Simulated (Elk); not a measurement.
**Ge: equation of state with PBEsol**

Ge:

```
Ge
1.0
     1.48805   -2.59469    0.00000
     1.48805    2.59469    0.00000
     0.00000    0.00000    4.72760
Ge
2
Cartesian
  1.4881 0.8643 1.1819
  1.4881 -0.8643 3.5457
```

This isn't the form of Ge at room conditions, which is diamond.

```
Program             : Elk 11.2.3 (patched build)
Task                : equation of state
Functional          : PBEsol
Potentials or basis : APW+lo converged
rgkmax              : 10
k mesh              : 10 × 10 × 6
Occupations         : fermi-dirac, width 0.05 eV
Spin                : no spin polarisation
```

The equilibrium volume is 18.38 Å³/atom, the bulk modulus at fixed shape and positions is 77 GPa and the pressure derivative of the bulk modulus is 4.2.

Energy against volume, from the lowest point:
```
volume (Å³/atom)  energy (meV/atom)
          17.158              21.67
          17.523              10.17
          17.888               3.08
          18.253               0.00
          18.618               0.52
          18.984               4.27
          19.349              10.96
```

All runs of the series together: 16 min on 2 threads of Arm Neoverse V2, on a shared host.

Caveat: the cell was scaled at fixed shape and fractional positions, which overstates the stiffness of a crystal with free parameters, most of all of layers and chains.
